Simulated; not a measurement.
BaAlGeH: moving H off its site

BaAlGeH, P3m1, a = 4.345 Å, c = 5.216 Å (as given, not relaxed at this level: 0.3 GPa, forces to 0.05 eV/Å). The structure is a COD entry; whether it is the stable form wasn't checked. The program: r2SCAN, PAW, 500 eV, Γ-centred 6×6×6 mesh on 4 atoms, Gaussian smearing 0.05 eV; no spin polarisation.

```xyz
4
Lattice="4.3448 0.0000 0.0000 -2.1724 3.7627 0.0000 0.0000 0.0000 5.2161" Properties=species:S:1:pos:R:3 pbc="T T T"
Ba    0.0000    0.0000    0.0000
Al    2.1724    1.2542    2.8141
Ge    0.0000    2.5085    2.3738
H     2.1724    1.2542    4.5395
```

Atom 4 (H) moves by x along the unit vector (0.000, 0.000, 1.000), with its periodic images; all else is held. y is the free energy of the cell over the start, F the force along the path summed over the moved atoms.

| x (Å) | y (meV) | F (eV/Å) |
| --- | --- | --- |
| -0.3000 | ? | ? |
| -0.2250 | 219.7 | 2.40 |
| -0.1500 | 83.0 | 1.30 |
| -0.0750 | 16.5 | 0.51 |
| 0.0000 | 0.0 | -0.04 |
| 0.0750 | 18.3 | -0.42 |
| 0.1500 | 59.9 | -0.67 |
| 0.2250 | 116.0 | -0.82 |
| 0.2625 | 147.5 | -0.86 |
| 0.3000 | 180.3 | -0.89 |

Task: Fit y = c1 x + c2 x² + c3 x³ to the energies of the other rows, give the force constant, and predict energy and force of the missing row.

Result: Least squares on the rows shown. y = 16.808 x + 3314.5 x² − 4651.9 x³. The force constant is 2 c2 = 6.63 eV/Å² (for all images moving together, not for a lone atom). The force −dy/dx at the missing row is 3.23 eV/Å (computed 3.90). With a term in x⁴ added, the coefficient of x² becomes 3086, 7 % less, which shows how far this figure hangs on the form. At x = -0.3000 the fit asked for gives 418.9 meV. The run gave 453.1 meV, so the fit is 34.2 meV too low, 7.5 % of the span of the series, against an rms of 2.6 meV on the fitted rows. The row lies outside the fitted range. With a term in x⁴ added, a fit to the same known rows predicts 447.6 meV, so most of the miss is curvature that the known rows already hold.

Timing: 10 of the runs behind this (r2SCAN single point; inputs of 4 atoms) took 14 to 18 s of wall time each (median 15 s), on one thread of Arm Neoverse V1. Launch command: `dft run input.yaml --threads 1 --pin off --max-ram 2560MiB --backend cpu --events-out ev --progress --plain --runs-dir out`. The hosts were shared, and the program was a development build.
